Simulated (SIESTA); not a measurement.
# NbRu under changes of volume

One of the cells (15.210 Å³/atom); the others are scaled copies at fixed shape and fractional positions:

```xyz
2
Lattice="3.0000 0.0000 0.0000 0.0000 3.0000 0.0000 0.0000 0.0000 3.3800" Properties=species:S:1:pos:R:3 pbc="T T T"
Ru    1.5000    1.5000    1.6900
Nb    0.0000    0.0000    0.0000
```

| Quantity | Value |
| --- | --- |
| Program | SIESTA 5.4.2 |
| Functional | PBEsol |
| Potentials or basis | PseudoDojo 0.4 standard (PBEsol files) |
| Basis | DZP (energy shift 0.003 Ry; two zetas on semicore shells) |
| Grid cutoff | 800 Ry |
| Energy shift | 0.003 Ry |
| k mesh | 9 × 9 × 8 |
| Occupations | fermi-dirac, width 0.05 eV |
| Spin | no spin polarisation |

```tsv
volume (Å³/atom)	energy over the lowest point (meV/atom)	pressure (GPa)
14.297	107.45	27.9
14.602	?	?
14.906	29.41	13.9
15.210	9.21	7.7
15.514	0.00	2.2
15.818	0.56	-2.6
16.123	9.96	-7.1
```

Question: What does the run at 14.602 Å³/atom give?

Answer: Energy over the lowest point 61.79 meV/atom; pressure 20.5 GPa.

Worked out: A Birch-Murnaghan fit of order 3 (a polynomial in V^(-2/3)) to the other rows has its minimum at 15.65 Å³/atom with B0 = V·E''(V) = 254 GPa and B' = 4.4 at fixed shape and positions, which overstates the stiffness. It gives 61.61 meV/atom at 14.602 Å³/atom, against the run's 61.79, and -dE/dV = 20.4 GPa, against 20.5.

Energies are extrapolated to zero smearing.

Caveats: the basis of atomic orbitals isn't converged, which shifts pressures, moduli and gaps.

Run times: 7 timed runs behind this (PBEsol single point; inputs of 2 atoms) took 84 to 94 s of wall time each (median 86 s), on one thread of Intel Xeon 6975P-C (Granite Rapids). Launch command of the longest: `siesta < NbRu.fdf > NbRu.out 2>&1`. The hosts were shared with other jobs, which can slow a run.
